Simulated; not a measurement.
# ZnS: energies, forces and stress near the listed structure

How do energy, forces, pressure and gap of ZnS change under moves of single atoms, further strains and shifts, swapped elements? Each case is one self-consistent run.

Method: DFT PBE, scalar-relativistic, plane waves, PAW.

1 further run of the same task is left out (set aside as unsound or not needed).

**1. The structure to begin with**

It takes space group P6_3mc (No. 186, hexagonal). Conventional cell: a = 3.811 Å, b = 3.811 Å, c = 6.234 Å, α = 90.00°, β = 90.00°, γ = 120.00°. Around Zn (site symmetry 3m) lie 4 S at 2.31 to 2.40 Å. S (site symmetry 3m) is surrounded by 4 Zn at 2.31 to 2.40 Å.

Structure file:

```cif
data_structure
_symmetry_space_group_name_H-M 'P 1'
_symmetry_Int_Tables_number 1
_cell_length_a 3.8110
_cell_length_b 3.8110
_cell_length_c 6.2340
_cell_angle_alpha 90.000
_cell_angle_beta 90.000
_cell_angle_gamma 120.000
_cell_volume 78.41
loop_
_atom_site_label
_atom_site_type_symbol
_atom_site_fract_x
_atom_site_fract_y
_atom_site_fract_z
_atom_site_occupancy
Zn1 Zn 0.33333 0.66667 0.00000 1
Zn2 Zn 0.66667 0.33333 0.50000 1
S1 S 0.33333 0.66667 0.38500 1
S2 S 0.66667 0.33333 0.88500 1
```

The structure comes from the Crystallography Open Database.

**2. One atom moved**

What differs from the listed cell: atom 4 (S) moved by 0.05 Å.

input.yaml reads:

```yaml
crystal:
  lattice:
    - [3.8109987816, 0.0, 0.0]
    - [-1.9054993908, 3.3004217586, 0.0]
    - [0.0, 0.0, 6.234]
  atoms:
    - { symbol: Zn, position: [0.3333333333, 0.6666666667, 0.0] }
    - { symbol: Zn, position: [0.6666666667, 0.3333333333, 0.5] }
    - { symbol: S, position: [0.3333333333, 0.6666666667, 0.385] }
    - { symbol: S, position: [0.6672910813, 0.3450833467, 0.8832370869] }
basis:
  ecutwfc: 420
kpoints:
  mp_grid: { grid: [9, 9, 6] }
hamiltonian:
  xc: pbe
scf:
  occupations: { method: gaussian, width: 0.02 }
output:
  forces: true
  stress: true
  eigenvalues: true
```

The program printed, cut to the lines that bear on the results:

```text
Warning: RAYON_NUM_THREADS=1 ignored (pool sized by the plan → 1); use --threads N
[...]
Pseudopotentials: kind: paw
Pseudopotential: Zn, paw, valence charge 12, recommended cutoff 420 eV (normal), Zn.paw
Pseudopotential: S, paw, valence charge 6, recommended cutoff 420 eV (normal), S.paw
Functional definition: PBE
[...]
Crystal: 4 atoms, lattice volume = 78.411 Å³
Basis set: ecut = 420 eV, 1521 PW (Γ), exchange–correlation on 54×54×90 points (8 copies of the dense FFT grid, shifted against one another)
Bands: 22, of which v1, the nominal top of the filled ones, is band 18 counted from 1 (17 counted from 0)
Symmetry: 1 space group operations
Space group: P1 (ITA 1), of the structure as read, at distance tolerance 4.3e-5 Å
k-points: 244 of 486 (time reversal used)
[...]
SCF iter   1: F=—  HF=-8445.416419 eV  |F-HF|=—  |Δ(HF+E_count)|=         —  Δρ=5.16e-4  dr2=1.88e-4  ethr=1.77e-3  ⟨swp⟩=6.4  Hψ=26833  notcnv=0
[...]
SCF iter   6: F=-8445.416793 eV  HF=-8445.416793 eV  |F-HF|=3.24e-8  |Δ(HF+E_count)|=   4.28e-7  Δρ=1.04e-5  dr2=6.74e-8  ethr=2.78e-10  ⟨swp⟩=3.0  Hψ=22803  notcnv=0
[...]
SCF converged after 6 iterations
Free energy (F): -8445.416793 eV
[...]
E sigma→0 (E₀):  -8445.416793 eV
Fermi energy:    6.992361 eV
[...]
--- Forces (eV/Å), atoms counted from 1 ---
  atom   1  Zn    -0.14592023     0.23774637     0.31389939
  atom   2  Zn    -0.00618192     0.01154210     0.28876054
  atom   3  S     -0.01171547     0.02125826    -0.35731341
  atom   4  S      0.16381495    -0.27054197    -0.24536232
[...]
--- Stress (GPa, compression-positive) ---
        3.524890      -0.311106      -0.177929
       -0.311106       2.419322       0.281934
       -0.177929       0.281934       1.094735
  P = ⅓ Tr σ = 2.3463 GPa (23.463 kbar)
--- Band table (eV; the first three rows and the last of 244) ---
  k-point 0: bands = ["-7.3310", "-6.4047", "-0.5099", "-0.4912", "-0.4474", "-0.4330", "-0.4127", "-0.0201", "-0.0187", "0.0598", "0.0619", "0.2191", "0.6881", "4.9652", "5.0462", "5.8433", "5.8608", "5.8730", "8.1118", "8.8688", "12.1425", "12.1467"]
[...]
```

It took 31 s on 1 thread of an Arm CPU, shared host; peak memory 0.57 GiB.

Sizes of the forces (eV/Å): Zn1 0.42, Zn2 0.29, S3 0.36, S4 0.40.

**3. A distortion of lower symmetry**

Against the listed cell: strain xx, yy, zz, yz, xz, xy = +5.7, +5.2, +2.4, +0.6, +1.1, +0.5 %; atoms moved by 0.06 Å root mean square, at most 0.10 Å.

input.yaml reads:

```yaml
crystal:
  lattice:
    - [4.0289116919, 0.018750114, 0.040701467]
    - [-1.9982177709, 3.4610514264, 1.28688e-05]
    - [0.06657912, 0.03846378, 6.3857979]
  atoms:
    - { symbol: Zn, position: [0.3303344547, 0.6651672274, -0.0021042098] }
    - { symbol: Zn, position: [0.6871734115, 0.3435867057, 0.5119761273] }
    - { symbol: S, position: [0.3223259708, 0.6611629854, 0.3780945004] }
    - { symbol: S, position: [0.660166163, 0.3300830814, 0.8820335821] }
basis:
  ecutwfc: 420
kpoints:
  mp_grid: { grid: [9, 9, 6] }
hamiltonian:
  xc: pbe
scf:
  occupations: { method: gaussian, width: 0.02 }
output:
  forces: true
  stress: true
  eigenvalues: true
  populations: true
```

The program printed, cut to the lines that bear on the results:

```text
Warning: 1 symmetry operations that the atoms keep within the bar at which the run's group was sought (crystal.symmetry.tolerance 1.0e-5, or twice it) were not taken beside the 1 unitary ones that the detection took (of a slab, those that keep its plane). If the more symmetric cell is [...]
Warning: RAYON_NUM_THREADS=1 ignored (pool sized by the plan → 1); use --threads N
[...]
[... 4 set-up lines as earlier in the session ...]
[...]
Crystal: 4 atoms, lattice volume = 89.272 Å³
Basis set: ecut = 420 eV, 1763 PW (Γ), exchange–correlation on 54×54×90 points (8 copies of the dense FFT grid, shifted against one another)
Bands: 22, of which v1, the nominal top of the filled ones, is band 18 counted from 1 (17 counted from 0)
[... 1 set-up line as earlier in the session ...]
Space group: P1 (ITA 1), of the structure as read, at distance tolerance 4.5e-5 Å
[...]
SCF iter   1: F=—  HF=-8445.236306 eV  |F-HF|=—  |Δ(HF+E_count)|=         —  Δρ=5.90e-4  dr2=4.05e-4  ethr=1.77e-3  ⟨swp⟩=6.0  Hψ=25488  notcnv=0
[...]
SCF iter   7: F=-8445.237356 eV  HF=-8445.237356 eV  |F-HF|=3.44e-8  |Δ(HF+E_count)|=   7.39e-7  Δρ=6.65e-6  dr2=4.29e-8  ethr=2.78e-10  ⟨swp⟩=3.0  Hψ=21437  notcnv=0
[...]
SCF converged after 7 iterations
Free energy (F): -8445.237356 eV
[...]
E sigma→0 (E₀):  -8445.237356 eV
Fermi energy:    5.171564 eV
[...]
--- Forces (eV/Å), atoms counted from 1 ---
  atom   1  Zn    -0.09582776    -0.05531821     0.23044590
  atom   2  Zn    -0.33307910    -0.19229635    -0.37769347
  atom   3  S      0.32553193     0.18795600     0.11337854
  atom   4  S      0.10337202     0.05965742     0.03385721
[...]
--- Stress (GPa, compression-positive) ---
       -6.151194      -0.121855      -0.883165
       -0.121855      -6.011126      -0.510055
       -0.883165      -0.510055      -3.552892
  P = ⅓ Tr σ = -5.2384 GPa (-52.384 kbar)
--- Band table (eV; the first three rows and the last of 244) ---
[... band rows left out ...]
[...]
--- Löwdin populations: 4 sites ---
  site symbol       q [e]
     0     Zn     10.7485
     1     Zn     10.7573
     2      S      7.0691
     3      S      7.0565
  spilling = 0.010235 (of n_electrons = 36.000000)
```

Wall time 47 s (1 thread of an Arm CPU, shared host); peak memory 0.6 GiB.

Site by site:

| atom | Löwdin electrons |
| --- | --- |
| Zn1 | 10.75 |
| Zn2 | 10.76 |
| S3 | 7.07 |
| S4 | 7.06 |

The Löwdin counts miss 0.37 of the 36 electrons, which the atomic orbitals do not span, so they are no charges.

Sizes of the forces (eV/Å): Zn1 0.26, Zn2 0.54, S3 0.39, S4 0.12.

**4. A change within the space group**

Against the listed cell: strain xx, yy, zz, yz, xz, xy = -0.6, -0.6, +0.9, +0.0, +0.0, +0.0 %; atoms moved by 0.10 Å root mean square, at most 0.10 Å.

input.yaml reads:

```yaml
crystal:
  lattice:
    - [3.7872943692, 0.0, 0.0]
    - [-1.8936471846, 3.2798931353, 0.0]
    - [0.0, 0.0, 6.28873452]
  atoms:
    - { symbol: Zn, position: [0.3333333333, 0.6666666667, -0.0160410651] }
    - { symbol: Zn, position: [0.6666666667, 0.3333333333, 0.4839589349] }
    - { symbol: S, position: [0.3333333333, 0.6666666667, 0.4010410651] }
    - { symbol: S, position: [0.6666666667, 0.3333333333, 0.9010410651] }
basis:
  ecutwfc: 420
kpoints:
  mp_grid: { grid: [9, 9, 6] }
hamiltonian:
  xc: pbe
scf:
  occupations: { method: gaussian, width: 0.02 }
output:
  forces: true
  stress: true
  eigenvalues: true
```

The program printed, cut to the lines that bear on the results:

```text
Warning: RAYON_NUM_THREADS=1 ignored (pool sized by the plan → 1); use --threads N
[...]
[... 4 set-up lines as earlier in the session ...]
[...]
Crystal: 4 atoms, lattice volume = 78.118 Å³
Basis set: ecut = 420 eV, 1521 PW (Γ), exchange–correlation on 54×54×90 points (8 copies of the dense FFT grid, shifted against one another)
Bands: 22, of which v1, the nominal top of the filled ones, is band 18 counted from 1 (17 counted from 0)
Symmetry: 12 space group operations
Space group: P63mc (ITA 186), of the structure as read, at distance tolerance 4.3e-5 Å
k-points: 48 of 486 (time reversal used)
[...]
SCF iter   1: F=—  HF=-8445.131671 eV  |F-HF|=—  |Δ(HF+E_count)|=         —  Δρ=7.50e-4  dr2=2.95e-4  ethr=1.77e-3  ⟨swp⟩=6.6  Hψ=5421  notcnv=0
[...]
SCF iter   6: F=-8445.131708 eV  HF=-8445.131708 eV  |F-HF|=1.30e-7  |Δ(HF+E_count)|=   4.96e-7  Δρ=1.14e-5  dr2=8.89e-8  ethr=2.78e-10  ⟨swp⟩=3.0  Hψ=4784  notcnv=0
[...]
SCF converged after 6 iterations
Free energy (F): -8445.131708 eV
[...]
E sigma→0 (E₀):  -8445.131708 eV
Fermi energy:    7.082505 eV
[...]
--- Forces (eV/Å), atoms counted from 1 ---
  atom   1  Zn     0.00000000     0.00000000     0.82927237
  atom   2  Zn     0.00000000    -0.00000000     0.82927237
  atom   3  S      0.00000000     0.00000000    -0.82927310
  atom   4  S     -0.00000000    -0.00000000    -0.82927310
[...]
--- Stress (GPa, compression-positive) ---
        7.505145       0.000000       0.000000
       -0.000000       7.505145      -0.000000
        0.000000      -0.000000      -0.596584
  P = ⅓ Tr σ = 4.8046 GPa (48.046 kbar)
--- Band table (eV; the first three rows and the last of 48) ---
[... band rows left out ...]
[...]
```

It took 6.3 s on 1 thread of an Arm CPU, shared host; peak memory 0.33 GiB.

**5. A change within a subgroup**

Against the listed cell: strain xx, yy, zz, yz, xz, xy = -1.4, -2.7, -1.0, -0.3, +0.0, +0.0 %; atoms moved by 0.25 Å root mean square, at most 0.31 Å.

input.yaml reads:

```yaml
crystal:
  lattice:
    - [3.7592835281, 0.0, 0.0]
    - [-1.8796417641, 3.2120034597, -0.0102973159]
    - [0.0, -0.01945008, 6.17166]
  atoms:
    - { symbol: Zn, position: [0.3743331963, 0.7486663928, 0.0238694284] }
    - { symbol: Zn, position: [0.6674672317, 0.3349344634, 0.4571038971] }
    - { symbol: S, position: [0.303636858, 0.6072737162, 0.3744669347] }
    - { symbol: S, position: [0.6545627139, 0.3091254277, 0.9145597398] }
basis:
  ecutwfc: 420
kpoints:
  mp_grid: { grid: [9, 9, 6] }
hamiltonian:
  xc: pbe
scf:
  occupations: { method: gaussian, width: 0.02 }
output:
  forces: true
  stress: true
  eigenvalues: true
```

The program printed, cut to the lines that bear on the results:

```text
Warning: RAYON_NUM_THREADS=1 ignored (pool sized by the plan → 1); use --threads N
[...]
[... 4 set-up lines as earlier in the session ...]
[...]
Crystal: 4 atoms, lattice volume = 74.521 Å³
Basis set: ecut = 420 eV, 1457 PW (Γ), exchange–correlation on 54×50×90 points (8 copies of the dense FFT grid, shifted against one another)
Bands: 22, of which v1, the nominal top of the filled ones, is band 18 counted from 1 (17 counted from 0)
Symmetry: 2 space group operations
Space group: Cm (ITA 8), of the structure as read, at distance tolerance 4.2e-5 Å
k-points: 140 of 486 (time reversal used)
[...]
SCF iter   1: F=—  HF=-8443.781196 eV  |F-HF|=—  |Δ(HF+E_count)|=         —  Δρ=1.16e-3  dr2=1.60e-3  ethr=1.77e-3  ⟨swp⟩=6.9  Hψ=16368  notcnv=0
[...]
SCF iter   7: F=-8443.779748 eV  HF=-8443.779748 eV  |F-HF|=7.99e-8  |Δ(HF+E_count)|=   1.88e-7  Δρ=1.18e-5  dr2=7.72e-8  ethr=2.78e-10  ⟨swp⟩=6.0  Hψ=15884  notcnv=0
[...]
SCF converged after 7 iterations
Free energy (F): -8443.779748 eV
[...]
E sigma→0 (E₀):  -8443.779748 eV
Fermi energy:    7.925449 eV
[...]
--- Forces (eV/Å), atoms counted from 1 ---
  atom   1  Zn     0.00000000    -5.45893134     0.37060193
  atom   2  Zn     0.00000000    -1.44953673     1.68006236
  atom   3  S     -0.00000000     1.27236593     0.93296357
  atom   4  S     -0.00000000     5.63608600    -2.98358432
[...]
--- Stress (GPa, compression-positive) ---
       12.470055      -0.000000       0.000000
       -0.000000      24.831863     -10.079359
        0.000000     -10.079359      10.071817
  P = ⅓ Tr σ = 15.7912 GPa (157.912 kbar)
--- Band table (eV; the first three rows and the last of 140) ---
[... band rows left out ...]
[...]
```

Wall time 19 s (1 thread of an Arm CPU, shared host); peak memory 0.43 GiB.

**6. One element swapped, cell strained: S → Se, first probe**

Against the listed cell: Se takes all sites of S, and lengths are scaled by 1.040 as a first guess of the size; strain xx, yy, zz, yz, xz, xy = +0.2, +0.2, -8.8, +0.0, +0.0, +0.0 %; atoms moved by 0.10 Å root mean square, at most 0.10 Å.

input.yaml reads:

```yaml
crystal:
  lattice:
    - [3.969900978, 0.0, 0.0]
    - [-1.984950489, 3.4380350974, 0.0]
    - [0.0, 0.0, 5.9106262171]
  atoms:
    - { symbol: Zn, position: [0.3333333333, 0.6666666667, -0.0160410651] }
    - { symbol: Zn, position: [0.6666666667, 0.3333333333, 0.4839589349] }
    - { symbol: Se, position: [0.3333333333, 0.6666666667, 0.4010410651] }
    - { symbol: Se, position: [0.6666666667, 0.3333333333, 0.9010410651] }
basis:
  ecutwfc: 420
kpoints:
  mp_grid: { grid: [6, 6, 4] }
hamiltonian:
  xc: pbe
scf:
  occupations: { method: gaussian, width: 0.1 }
output:
  forces: true
  stress: true
  eigenvalues: true
```

The program printed, cut to the lines that bear on the results:

```text
Warning: RAYON_NUM_THREADS=1 ignored (pool sized by the plan → 1); use --threads N
[...]
[... 2 set-up lines as earlier in the session ...]
Pseudopotential: Se, paw, valence charge 16, recommended cutoff 420 eV (normal), Se.paw
[... 1 set-up line as earlier in the session ...]
[...]
Crystal: 4 atoms, lattice volume = 80.672 Å³
Basis set: ecut = 420 eV, 1567 PW (Γ), exchange–correlation on 54×54×80 points (8 copies of the dense FFT grid, shifted against one another)
Bands: 34, of which v1, the nominal top of the filled ones, is band 28 counted from 1 (27 counted from 0)
[... 2 set-up lines as earlier in the session ...]
k-points: 21 of 144 (time reversal used)
[...]
SCF iter   1: F=—  HF=-17578.377468 eV  |F-HF|=—  |Δ(HF+E_count)|=         —  Δρ=8.25e-4  dr2=2.94e-4  ethr=1.77e-3  ⟨swp⟩=5.7  Hψ=2986  notcnv=0
[...]
SCF iter   7: F=-17578.377488 eV  HF=-17578.377488 eV  |F-HF|=3.82e-8  |Δ(HF+E_count)|=   5.88e-7  Δρ=3.47e-6  dr2=1.15e-8  ethr=1.79e-10  ⟨swp⟩=6.7  Hψ=3133  notcnv=0
[...]
SCF converged after 7 iterations
Free energy (F): -17578.377488 eV
[...]
E sigma→0 (E₀):  -17578.377488 eV
Fermi energy:    9.368275 eV
[...]
--- Forces (eV/Å), atoms counted from 1 ---
  atom   1  Zn     0.00000000     0.00000000     0.58227388
  atom   2  Zn     0.00000000     0.00000000     0.58227388
  atom   3  Se    -0.00000000     0.00000000    -0.58226384
  atom   4  Se     0.00000000     0.00000000    -0.58226384
[...]
--- Stress (GPa, compression-positive) ---
       11.908295       0.000000       0.000000
       -0.000000      11.908295      -0.000000
        0.000000       0.000000      12.780923
  P = ⅓ Tr σ = 12.1992 GPa (121.992 kbar)
--- Band table (eV; the first three rows and the last of 21) ---
[...]
```

Wall time 4.2 s (1 thread of an Arm CPU, shared host); peak memory 0.32 GiB.

**7. One element swapped, cell strained: S → Se**

Edit input.yaml of step 6 so:

```diff
@@ -13,3 +13,3 @@
 kpoints:
-  mp_grid: { grid: [6, 6, 4] }
+  mp_grid: { grid: [9, 9, 6] }
 hamiltonian:
@@ -17,3 +17,3 @@
 scf:
-  occupations: { method: gaussian, width: 0.1 }
+  occupations: { method: gaussian, width: 0.02 }
 output:
@@ -22 +22,2 @@
   eigenvalues: true
+  populations: true
```

The program printed, cut to the lines that bear on the results:

```text
Warning: RAYON_NUM_THREADS=1 ignored (pool sized by the plan → 1); use --threads N
[...]
[... 4 set-up lines as earlier in the session ...]
[...]
Crystal: 4 atoms, lattice volume = 80.672 Å³
Basis set: ecut = 420 eV, 1567 PW (Γ), exchange–correlation on 54×54×80 points (8 copies of the dense FFT grid, shifted against one another)
Bands: 34, of which v1, the nominal top of the filled ones, is band 28 counted from 1 (27 counted from 0)
[... 2 set-up lines as earlier in the session ...]
k-points: 48 of 486 (time reversal used)
[...]
SCF iter   1: F=—  HF=-17578.382477 eV  |F-HF|=—  |Δ(HF+E_count)|=         —  Δρ=8.79e-4  dr2=3.24e-4  ethr=1.77e-3  ⟨swp⟩=6.2  Hψ=7178  notcnv=0
[...]
SCF iter   7: F=-17578.382486 eV  HF=-17578.382486 eV  |F-HF|=3.23e-8  |Δ(HF+E_count)|=   4.83e-7  Δρ=3.17e-6  dr2=9.60e-9  ethr=1.79e-10  ⟨swp⟩=7.4  Hψ=7440  notcnv=0
[...]
SCF converged after 7 iterations
Free energy (F): -17578.382486 eV
[...]
E sigma→0 (E₀):  -17578.382486 eV
Fermi energy:    9.367458 eV
[...]
--- Forces (eV/Å), atoms counted from 1 ---
  atom   1  Zn    -0.00000000    -0.00000000     0.58073979
  atom   2  Zn    -0.00000000    -0.00000000     0.58073979
  atom   3  Se    -0.00000000     0.00000000    -0.58073264
  atom   4  Se     0.00000000     0.00000000    -0.58073264
[...]
--- Stress (GPa, compression-positive) ---
       11.869890       0.000000       0.000000
        0.000000      11.869890       0.000000
        0.000000       0.000000      12.830224
  P = ⅓ Tr σ = 12.1900 GPa (121.900 kbar)
--- Band table (eV; the first three rows and the last of 48) ---
[...]
--- Löwdin populations: 4 sites ---
  site symbol       q [e]
     0     Zn     10.7237
     1     Zn     10.7237
     2     Se     17.0713
     3     Se     17.0713
  spilling = 0.007320 (of n_electrons = 56.000000)
```

Wall time 13 s (1 thread of an Arm CPU, shared host); peak memory 0.36 GiB.

Per atom:

| atom | Löwdin electrons |
| --- | --- |
| Zn1 | 10.72 |
| Zn2 | 10.72 |
| Se3 | 17.07 |
| Se4 | 17.07 |

The Löwdin counts miss 0.41 of the 56 electrons, which the atomic orbitals do not span, so they are no charges.

**8. A change within the space group**

The change: strain xx, yy, zz, yz, xz, xy = -0.4, -0.4, -3.4, +0.0, +0.0, +0.0 %; atoms moved by 0.10 Å root mean square, at most 0.10 Å.

input.yaml reads:

```yaml
crystal:
  lattice:
    - [3.7960215564, 0.0, 0.0]
    - [-1.8980107782, 3.2874511011, 0.0]
    - [0.0, 0.0, 6.02248038]
  atoms:
    - { symbol: Zn, position: [0.3333333333, 0.6666666667, 0.0160410651] }
    - { symbol: Zn, position: [0.6666666667, 0.3333333333, 0.5160410651] }
    - { symbol: S, position: [0.3333333333, 0.6666666667, 0.3689589349] }
    - { symbol: S, position: [0.6666666667, 0.3333333333, 0.8689589349] }
basis:
  ecutwfc: 420
kpoints:
  mp_grid: { grid: [9, 9, 6] }
hamiltonian:
  xc: pbe
scf:
  occupations: { method: gaussian, width: 0.02 }
output:
  forces: true
  stress: true
  eigenvalues: true
  populations: true
```

The program printed, cut to the lines that bear on the results:

```text
Warning: RAYON_NUM_THREADS=1 ignored (pool sized by the plan → 1); use --threads N
[...]
[... 4 set-up lines as earlier in the session ...]
[...]
Crystal: 4 atoms, lattice volume = 75.156 Å³
Basis set: ecut = 420 eV, 1461 PW (Γ), exchange–correlation on 54×54×90 points (8 copies of the dense FFT grid, shifted against one another)
Bands: 22, of which v1, the nominal top of the filled ones, is band 18 counted from 1 (17 counted from 0)
[... 1 set-up line as earlier in the session ...]
Space group: P63mc (ITA 186), of the structure as read, at distance tolerance 4.2e-5 Å
k-points: 48 of 486 (time reversal used)
[...]
E sigma→0 (E₀):  -8445.082195 eV
Fermi energy:    7.680066 eV
[...]
--- Forces (eV/Å), atoms counted from 1 ---
  atom   1  Zn     0.00000000    -0.00000000    -1.74495543
  atom   2  Zn    -0.00000000     0.00000000    -1.74495543
  atom   3  S     -0.00000000    -0.00000000     1.74494939
  atom   4  S      0.00000000     0.00000000     1.74494939
[...]
--- Stress (GPa, compression-positive) ---
        1.900549       0.000000      -0.000000
        0.000000       1.900549       0.000000
       -0.000000       0.000000      19.127377
  P = ⅓ Tr σ = 7.6428 GPa (76.428 kbar)
--- Band table (eV; the first three rows and the last of 48) ---
  k-point 0: bands = ["-7.1135", "-5.9637", "-0.3073", "-0.0725", "-0.0725", "0.0959", "0.0959", "0.3491", "0.3491", "0.3954", "0.4240", "0.4240", "0.6771", "5.2652", "5.2652", "6.2819", "6.4723", "6.4723", "8.8877", "9.6125", "12.5800", "12.5800"]
[...]
--- Löwdin populations: 4 sites ---
  site symbol       q [e]
     0     Zn     10.7021
     1     Zn     10.7021
     2      S      7.0966
     3      S      7.0966
  spilling = 0.011184 (of n_electrons = 36.000000)
```

Wall time 7.6 s (1 thread of an Arm CPU, shared host); peak memory 0.32 GiB.

Site by site:

| atom | Löwdin electrons |
| --- | --- |
| Zn1 | 10.70 |
| Zn2 | 10.70 |
| S3 | 7.10 |
| S4 | 7.10 |

The Löwdin counts miss 0.40 of the 36 electrons, which the atomic orbitals do not span, so they are no charges.

**9. Summary of results**

```
step                                        case  energy (meV/atom)  pressure (GPa)  largest force (eV/Å)  gap on the mesh (eV)
   2                              one atom moved               +0.0             2.3                  0.42                  2.24
   3              a distortion of lower symmetry              +44.9            -5.2                  0.54                  1.57
   4             a change within the space group              +71.3             4.8                  0.83                  2.39
   5                  a change within a subgroup             +409.3            15.8                  6.38                  1.73
   7  one element swapped, cell strained: S → Se                n/a            12.2                  0.58                  1.07
   8             a change within the space group              +83.6             7.6                  1.74                  2.42
```

Energies are counted from step 2, with the smearing taken to zero. Other atoms or functionals have another zero of energy (n/a). 

In words: Among the distorted cells of the listed formula and level the largest force, 6.38 eV/Å, acts on S4 in step 5. Among the distorted cells of the listed formula and level the gap runs from 1.57 eV to 2.42 eV.

These are semilocal Kohn-Sham gaps, which aren't the measured quantity. Such gaps usually fall short of the measured ones.
